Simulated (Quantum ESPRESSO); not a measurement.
# Mn (P6_3/mmc) in Quantum ESPRESSO: notebook

Runs on Mn. Level: LDA. Tasks: single point, equation of state.

Everything below comes from runs of Quantum ESPRESSO 7.5. Logs are shortened: lines on timing, memory, paths and dates and some standing lists are left out, and cuts for length are marked.

### Step 1. The structure

It takes space group P6_3/mmc (No. 194, hexagonal). Conventional cell: a = 2.484 Å, b = 2.484 Å, c = 4.026 Å, α = 90.00°, β = 90.00°, γ = 120.00°. Mn (site symmetry -6m2) has 12 Mn at 2.47 to 2.48 Å as nearest neighbours.

This isn't the form of Mn at room conditions, which is a 58-atom cubic cell.

### Step 2. Single point, LDA, collinear spin, ferromagnetic start, 10.11 Å³/atom

File pw.in:

```
&CONTROL
  calculation = 'scf'
  prefix = 'pwscf'
  outdir = './tmp'
  pseudo_dir = './pseudo'
  tstress = .true.
  disk_io = 'nowf'
/
&SYSTEM
  ibrav = 0
  nat = 2
  ntyp = 1
  ecutwfc = 45
  ecutrho = 360
  nbnd = 25
  occupations = 'smearing'
  smearing = 'fd'
  degauss = 0.00367493
  nspin = 2
  starting_magnetization(1) = 0.2667
/
&ELECTRONS
  conv_thr = 4d-10
  electron_maxstep = 120
  mixing_beta = 0.3
/
ATOMIC_SPECIES
Mn    54.9380 mn_lda_v1.5.uspp.F.UPF
CELL_PARAMETERS angstrom
   2.4329448958    0.0000000000    0.0000000000
  -1.2164724479    2.1069920858    0.0000000000
   0.0000000000    0.0000000000    3.9440046930
ATOMIC_POSITIONS crystal
Mn     0.3333333333    0.6666666667    0.2500000000
Mn     0.6666666667    0.3333333333    0.7500000000
K_POINTS automatic
12 12 7 0 0 0
```

Potentials or basis: GBRV 1.5 LDA.

Command:

```sh
$ OMP_NUM_THREADS=1 mpirun -n 2 pw.x -nk 2 -in pw.in > pw.out
```

pw.out:

```text
This program is part of the open-source Quantum ESPRESSO suite
     for quantum simulation of materials; please cite
[... 13 lines left out ...]
     --------------------
     sticks:   dense  smooth     PW     G-vecs:    dense   smooth      PW
     Sum         517     253     85                15681     5599    1087

     Using Slab Decomposition

     bravais-lattice index     =            0
     lattice parameter (alat)  =       4.5976  a.u.
     unit-cell volume          =     136.4361 (a.u.)^3
     number of atoms/cell      =            2
     number of atomic types    =            1
     number of electrons       =        30.00
     number of Kohn-Sham states=           25
     kinetic-energy cutoff     =      45.0000  Ry
     charge density cutoff     =     360.0000  Ry
     scf convergence threshold =      4.0E-10
     mixing beta               =       0.3000
     number of iterations used =            8  plain     mixing
     Exchange-correlation=  SLA  PZ   NOGX NOGC
                           (   1   1   0   0   0   0   0)

     celldm(1)=   4.597600  celldm(2)=   0.000000  celldm(3)=   0.000000
     celldm(4)=   0.000000  celldm(5)=   0.000000  celldm(6)=   0.000000

     crystal axes: (cart. coord. in units of alat)
               a(1) = (   1.000000   0.000000   0.000000 )
               a(2) = (  -0.500000   0.866025   0.000000 )
               a(3) = (   0.000000   0.000000   1.621083 )

     reciprocal axes: (cart. coord. in units 2 pi/alat)
               b(1) = (  1.000000  0.577350 -0.000000 )
               b(2) = (  0.000000  1.154701  0.000000 )
               b(3) = (  0.000000 -0.000000  0.616872 )

     PseudoPot. # 1 for Mn read from file:
     mn_lda_v1.5.uspp.F.UPF
     Pseudo is Ultrasoft + core correction, Zval = 15.0
     Generated by new atomic code, or converted to UPF format
     Using radial grid of  859 points,  6 beta functions with:
                l(1) =   0
                l(2) =   0
                l(3) =   1
                l(4) =   1
                l(5) =   2
                l(6) =   2
     Q(r) pseudized with  8 coefficients,  rinner =    0.950   0.950   0.950
                                                       0.950   0.950

     atomic species   valence    mass     pseudopotential
     Mn               15.00    54.93800     Mn( 1.00)

     Starting magnetic structure
     atomic species   magnetization
     Mn              0.267

     24 Sym. Ops., with inversion, found (12 have fractional translation)

   Cartesian axes

     site n.     atom                  positions (alat units)
         1        Mn     tau(   1) = (  -0.0000000   0.5773503   0.4052707  )
         2        Mn     tau(   2) = (   0.5000000   0.2886751   1.2158120  )

     number of k points=    76  Fermi-Dirac smearing, width (Ry)=  0.0037
                       cart. coord. in units 2pi/alat
        k(    1) = (   0.0000000   0.0000000   0.0000000), wk =   0.0009921
        k(    2) = (   0.0000000   0.0000000   0.0881245), wk =   0.0019841
        k(    3) = (   0.0000000   0.0000000   0.1762491), wk =   0.0019841
        k(    4) = (   0.0000000   0.0000000   0.2643736), wk =   0.0019841
        k(    5) = (   0.0000000   0.0962250   0.0000000), wk =   0.0059524
        k(    6) = (   0.0000000   0.0962250   0.0881245), wk =   0.0119048
[... 68 lines left out ...]
        k(   75) = (   0.3333333   0.5773503   0.1762491), wk =   0.0039683
        k(   76) = (   0.3333333   0.5773503   0.2643736), wk =   0.0039683

     Dense  grid:    15681 G-vectors     FFT dimensions: (  27,  27,  48)

     Smooth grid:     5599 G-vectors     FFT dimensions: (  20,  20,  32)

     Check: negative core charge=   -0.000029
     Generating pointlists ...
     new r_m :   0.4105 (alat units)  1.8873 (a.u.) for type    1

     Initial potential from superposition of free atoms

     starting charge      28.9999, renormalised to      30.0000
     Starting wfcs are   26 randomized atomic wfcs

     Self-consistent Calculation

     iteration #  1     ecut=    45.00 Ry     beta= 0.30
     Davidson diagonalization with overlap
     ethr =  1.00E-02,  avg # of iterations =  5.0

     total energy              =    -421.88254541 Ry
     estimated scf accuracy    <       2.66709271 Ry

     total magnetization       =     2.70 Bohr mag/cell
     absolute magnetization    =     2.74 Bohr mag/cell

     iteration #  2     ecut=    45.00 Ry     beta= 0.30
     Davidson diagonalization with overlap
     ethr =  8.89E-03,  avg # of iterations =  1.9

     total energy              =    -422.27882506 Ry
     estimated scf accuracy    <       0.10280816 Ry

     total magnetization       =     3.78 Bohr mag/cell
     absolute magnetization    =     3.79 Bohr mag/cell

     iteration #  3     ecut=    45.00 Ry     beta= 0.30
     Davidson diagonalization with overlap
     ethr =  3.43E-04,  avg # of iterations =  2.3

     total energy              =    -422.32575667 Ry
     estimated scf accuracy    <       0.06839667 Ry

     total magnetization       =     3.29 Bohr mag/cell
     absolute magnetization    =     3.30 Bohr mag/cell

     iteration #  4     ecut=    45.00 Ry     beta= 0.30
     Davidson diagonalization with overlap
     ethr =  2.28E-04,  avg # of iterations =  1.4

     total energy              =    -422.38099946 Ry
     estimated scf accuracy    <       0.02258390 Ry

     total magnetization       =     1.45 Bohr mag/cell
     absolute magnetization    =     1.47 Bohr mag/cell

     iteration #  5     ecut=    45.00 Ry     beta= 0.30
     Davidson diagonalization with overlap
     ethr =  7.53E-05,  avg # of iterations =  1.9

     total energy              =    -422.36711346 Ry
     estimated scf accuracy    <       0.01148083 Ry

     total magnetization       =     0.72 Bohr mag/cell
     absolute magnetization    =     0.73 Bohr mag/cell

     iteration #  6     ecut=    45.00 Ry     beta= 0.30
     Davidson diagonalization with overlap
     ethr =  3.83E-05,  avg # of iterations =  1.6

     total energy              =    -422.39066550 Ry
     estimated scf accuracy    <       0.00296337 Ry

     total magnetization       =    -0.56 Bohr mag/cell
     absolute magnetization    =     0.56 Bohr mag/cell

     iteration #  7     ecut=    45.00 Ry     beta= 0.30
     Davidson diagonalization with overlap
     ethr =  9.88E-06,  avg # of iterations =  2.0

     total energy              =    -422.39709572 Ry
     estimated scf accuracy    <       0.00053160 Ry

     total magnetization       =     0.11 Bohr mag/cell
     absolute magnetization    =     0.12 Bohr mag/cell

     iteration #  8     ecut=    45.00 Ry     beta= 0.30
     Davidson diagonalization with overlap
     ethr =  1.77E-06,  avg # of iterations =  2.1

     total energy              =    -422.39569365 Ry
     estimated scf accuracy    <       0.00086960 Ry

     total magnetization       =     0.26 Bohr mag/cell
     absolute magnetization    =     0.26 Bohr mag/cell

     iteration #  9     ecut=    45.00 Ry     beta= 0.30
     Davidson diagonalization with overlap
     ethr =  1.77E-06,  avg # of iterations =  2.0

     total energy              =    -422.39842412 Ry
     estimated scf accuracy    <       0.00021764 Ry

     total magnetization       =    -0.12 Bohr mag/cell
     absolute magnetization    =     0.12 Bohr mag/cell

     iteration # 10     ecut=    45.00 Ry     beta= 0.30
     Davidson diagonalization with overlap
     ethr =  7.25E-07,  avg # of iterations =  1.1

     total energy              =    -422.39849743 Ry
     estimated scf accuracy    <       0.00003866 Ry

     total magnetization       =    -0.05 Bohr mag/cell
     absolute magnetization    =     0.05 Bohr mag/cell

     iteration # 11     ecut=    45.00 Ry     beta= 0.30
     Davidson diagonalization with overlap
     ethr =  1.29E-07,  avg # of iterations =  2.0

     total energy              =    -422.39856102 Ry
     estimated scf accuracy    <       0.00000185 Ry

     total magnetization       =     0.01 Bohr mag/cell
     absolute magnetization    =     0.01 Bohr mag/cell

     iteration # 12     ecut=    45.00 Ry     beta= 0.30
     Davidson diagonalization with overlap
     ethr =  6.18E-09,  avg # of iterations =  1.6

     total energy              =    -422.39856257 Ry
     estimated scf accuracy    <       0.00000005 Ry

     total magnetization       =    -0.00 Bohr mag/cell
     absolute magnetization    =     0.00 Bohr mag/cell

     iteration # 13     ecut=    45.00 Ry     beta= 0.30
     Davidson diagonalization with overlap
     ethr =  1.67E-10,  avg # of iterations =  1.6

     total energy              =    -422.39856259 Ry
     estimated scf accuracy    <          4.7E-09 Ry

     total magnetization       =    -0.00 Bohr mag/cell
     absolute magnetization    =     0.00 Bohr mag/cell

     iteration # 14     ecut=    45.00 Ry     beta= 0.30
     Davidson diagonalization with overlap
     ethr =  1.57E-11,  avg # of iterations =  2.0

     total energy              =    -422.39856259 Ry
     estimated scf accuracy    <          4.3E-10 Ry

     total magnetization       =     0.00 Bohr mag/cell
     absolute magnetization    =     0.00 Bohr mag/cell

     iteration # 15     ecut=    45.00 Ry     beta= 0.30
     Davidson diagonalization with overlap
     ethr =  1.43E-12,  avg # of iterations =  1.5

     Magnetic moment per site  (integrated on atomic sphere of radius R)
     atom   1 (R=0.410)  charge= 13.3888  magn=  0.0000
     atom   2 (R=0.410)  charge= 13.3888  magn=  0.0000

     End of self-consistent calculation

     Number of k-points >= 100: set verbosity='high' to print the bands.

     the Fermi energy is    21.1241 ev

!    total energy              =    -422.39856259 Ry
     estimated scf accuracy    <          7.3E-11 Ry
     smearing contrib. (-TS)   =      -0.00148363 Ry
     internal energy E=F+TS    =    -422.39707896 Ry

     The total energy is F=E-TS. E is the sum of the following terms:
     one-electron contribution =    -144.31850309 Ry
     hartree contribution      =      92.50662409 Ry
     xc contribution           =     -52.50949512 Ry
     ewald contribution        =    -318.07570484 Ry

     total magnetization       =     0.00 Bohr mag/cell
     absolute magnetization    =     0.00 Bohr mag/cell

     convergence has been achieved in  15 iterations

     Computing stress (Cartesian axis) and pressure

          total   stress  (Ry/bohr**3)                   (kbar)     P=      -20.91
  -0.00011712   0.00000000   0.00000000          -17.23        0.00        0.00
   0.00000000  -0.00011712   0.00000000            0.00      -17.23        0.00
   0.00000000   0.00000000  -0.00019229            0.00        0.00      -28.29

=------------------------------------------------------------------------------=
   JOB DONE.
=------------------------------------------------------------------------------=
```

It took 17 s on 2 MPI ranks of Intel Xeon Platinum 8488C (Sapphire Rapids), shared host; peak memory 0.2 GiB.

What came out:

| Property | Result |
| --- | --- |
| Free energy | -5747.0252 eV |
| Pressure | -2.1 GPa |
| Band gap on the k mesh | none (metal or under the smearing width) |
| Net moment | 0.00 μB per cell |
| Absolute moment | 0.00 μB per cell |
| Valence electrons inside the program's atomic spheres | Mn 13.39 |

Caveat: the starting moments collapsed, and a magnetic state may lie lower.

### Step 3. Single point, LDA, collinear spin, ferromagnetic start, 10.32 Å³/atom

Edit pw.in of step 2 so:

```diff
@@ -29,5 +29,5 @@
 CELL_PARAMETERS angstrom
-   2.4329448958    0.0000000000    0.0000000000
-  -1.2164724479    2.1069920858    0.0000000000
-   0.0000000000    0.0000000000    3.9440046930
+   2.4500788750    0.0000000000    0.0000000000
+  -1.2250394376    2.1218305471    0.0000000000
+   0.0000000000    0.0000000000    3.9717802890
 ATOMIC_POSITIONS crystal
```

Potentials or basis: GBRV 1.5 LDA.

Command:

```sh
$ OMP_NUM_THREADS=1 mpirun -n 2 pw.x -nk 2 -in pw.in > pw.out
```

Wall time 18 s (2 MPI ranks of Intel Xeon Platinum 8488C (Sapphire Rapids), shared host); peak memory 0.2 GiB.

It converged, with:

```
Free energy                                           : -5747.0117 eV
Pressure                                              : -8.6 GPa
Band gap on the k mesh                                : none (metal or under the smearing width)
Net moment                                            : 0.00 μB per cell
Absolute moment                                       : 0.00 μB per cell
Valence electrons inside the program's atomic spheres : Mn 13.40
```

Caveat: the starting moments collapsed, and a magnetic state may lie lower.

### Step 4. Single point, LDA, collinear spin, ferromagnetic start, 10.54 Å³/atom

Edit pw.in of step 3 so:

```diff
@@ -29,5 +29,5 @@
 CELL_PARAMETERS angstrom
-   2.4500788750    0.0000000000    0.0000000000
-  -1.2250394376    2.1218305471    0.0000000000
-   0.0000000000    0.0000000000    3.9717802890
+   2.4669765047    0.0000000000    0.0000000000
+  -1.2334882524    2.1364643236    0.0000000000
+   0.0000000000    0.0000000000    3.9991727429
 ATOMIC_POSITIONS crystal
```

Command:

```sh
$ OMP_NUM_THREADS=1 mpirun -n 2 pw.x -nk 2 -in pw.in > pw.out
```

Wall time 20 s (2 MPI ranks of Intel Xeon Platinum 8488C (Sapphire Rapids), shared host); peak memory 0.2 GiB.

Results (log left out):

| Property | Result |
| --- | --- |
| Free energy | -5746.9817 eV |
| Pressure | -14.4 GPa |
| Band gap on the k mesh | none (metal or under the smearing width) |
| Net moment | 0.00 μB per cell |
| Absolute moment | 0.00 μB per cell |
| Valence electrons inside the program's atomic spheres | Mn 13.42 |

Caveat: the starting moments collapsed, and a magnetic state may lie lower.

### Step 5. Single point, LDA, collinear spin, ferromagnetic start, 10.75 Å³/atom

Edit pw.in of step 4 so:

```diff
@@ -29,5 +29,5 @@
 CELL_PARAMETERS angstrom
-   2.4669765047    0.0000000000    0.0000000000
-  -1.2334882524    2.1364643236    0.0000000000
-   0.0000000000    0.0000000000    3.9991727429
+   2.4836457705    0.0000000000    0.0000000000
+  -1.2418228853    2.1509003313    0.0000000000
+   0.0000000000    0.0000000000    4.0261950000
 ATOMIC_POSITIONS crystal
```

Command:

```sh
$ OMP_NUM_THREADS=1 mpirun -n 2 pw.x -nk 2 -in pw.in > pw.out
```

It took 30 s on 2 MPI ranks of Intel Xeon Platinum 8488C (Sapphire Rapids), shared host; peak memory 0.2 GiB.

Results (log left out):

- Free energy: -5746.9369 eV
- Pressure: -19.6 GPa
- Band gap on the k mesh: none (metal or under the smearing width)
- Net moment: 0.00 μB per cell
- Absolute moment: 0.00 μB per cell
- Valence electrons inside the program's atomic spheres: Mn 13.43

Caveat: the starting moments collapsed, and a magnetic state may lie lower.

### Step 6. Single point, LDA, collinear spin, ferromagnetic start, 10.97 Å³/atom

Edit pw.in of step 5 so:

```diff
@@ -29,5 +29,5 @@
 CELL_PARAMETERS angstrom
-   2.4836457705    0.0000000000    0.0000000000
-  -1.2418228853    2.1509003313    0.0000000000
-   0.0000000000    0.0000000000    4.0261950000
+   2.5000942351    0.0000000000    0.0000000000
+  -1.2500471176    2.1651451195    0.0000000000
+   0.0000000000    0.0000000000    4.0528593201
 ATOMIC_POSITIONS crystal
```

Potentials or basis: GBRV 1.5 LDA.

Command:

```sh
$ OMP_NUM_THREADS=1 mpirun -n 2 pw.x -nk 2 -in pw.in > pw.out
```

It took 29 s on 2 MPI ranks of Intel Xeon Platinum 8488C (Sapphire Rapids), shared host; peak memory 0.2 GiB.

The run converged. Its results:

| Item | Value |
| --- | --- |
| Free energy | -5746.8790 eV |
| Pressure | -24.2 GPa |
| Band gap on the k mesh | none (metal or under the smearing width) |
| Net moment | 0.00 μB per cell |
| Absolute moment | 0.00 μB per cell |
| Valence electrons inside the program's atomic spheres | Mn 13.45 |

Caveat: the starting moments collapsed, and a magnetic state may lie lower.

### Step 7. Single point, LDA, collinear spin, ferromagnetic start, 11.18 Å³/atom

Edit pw.in of step 6 so:

```diff
@@ -29,5 +29,5 @@
 CELL_PARAMETERS angstrom
-   2.5000942351    0.0000000000    0.0000000000
-  -1.2500471176    2.1651451195    0.0000000000
-   0.0000000000    0.0000000000    4.0528593201
+   2.5163290681    0.0000000000    0.0000000000
+  -1.2581645341    2.1792048973    0.0000000000
+   0.0000000000    0.0000000000    4.0791773259
 ATOMIC_POSITIONS crystal
```

Command:

```sh
$ OMP_NUM_THREADS=1 mpirun -n 2 pw.x -nk 2 -in pw.in > pw.out
```

Wall time 33 s (2 MPI ranks of Intel Xeon Platinum 8488C (Sapphire Rapids), shared host); peak memory 0.2 GiB.

The run converged. Its results:

* Free energy: -5746.8095 eV
* Pressure: -28.3 GPa
* Band gap on the k mesh: none (metal or under the smearing width)
* Net moment: 0.00 μB per cell
* Absolute moment: 0.00 μB per cell
* Valence electrons inside the program's atomic spheres: Mn 13.46

Caveat: the starting moments collapsed, and a magnetic state may lie lower.

### Step 8. Single point, LDA, collinear spin, ferromagnetic start, 11.40 Å³/atom

Edit pw.in of step 7 so:

```diff
@@ -29,5 +29,5 @@
 CELL_PARAMETERS angstrom
-   2.5163290681    0.0000000000    0.0000000000
-  -1.2581645341    2.1792048973    0.0000000000
-   0.0000000000    0.0000000000    4.0791773259
+   2.5323570740    0.0000000000    0.0000000000
+  -1.2661785370    2.1930855575    0.0000000000
+   0.0000000000    0.0000000000    4.1051600476
 ATOMIC_POSITIONS crystal
```

Command:

```sh
$ OMP_NUM_THREADS=1 mpirun -n 2 pw.x -nk 2 -in pw.in > pw.out
```

Run time: 32 s. Hardware: 2 MPI ranks of Intel Xeon Platinum 8488C (Sapphire Rapids), shared host; peak memory 0.2 GiB.

It converged, with:

| Item | Value |
| --- | --- |
| Free energy | -5746.7296 eV |
| Pressure | -31.9 GPa |
| Band gap on the k mesh | none (metal or under the smearing width) |
| Net moment | 0.00 μB per cell |
| Absolute moment | 0.00 μB per cell |
| Valence electrons inside the program's atomic spheres | Mn 13.48 |

Caveat: the cell as given lies far from equilibrium; the starting moments collapsed, and a magnetic state may lie lower.

### Step 9. Equation of state, LDA, collinear spin, ferromagnetic start

Potentials or basis: GBRV 1.5 LDA.

No new run: the results of the series are fitted here.

What came out:

```yaml
Equilibrium_volume: "10.06 Å³/atom (rough: see the caveat)"
Bulk_modulus_at_fixed_shape_and_positions: 332 GPa (rough)
```

Energy against volume, from the lowest point:
| volume (Å³/atom) | energy (meV/atom) |
| --- | --- |
| 10.109 | 0.00 |
| 10.324 | 6.76 |
| 10.539 | 21.75 |
| 10.754 | 44.14 |
| 10.969 | 73.08 |
| 11.184 | 107.85 |
| 11.399 | 147.82 |

Caveat: the minimum lies near or beyond the end of the volumes run; the cell was scaled at fixed shape and fractional positions, which overstates the stiffness of a crystal with free parameters, most of all of layers and chains.
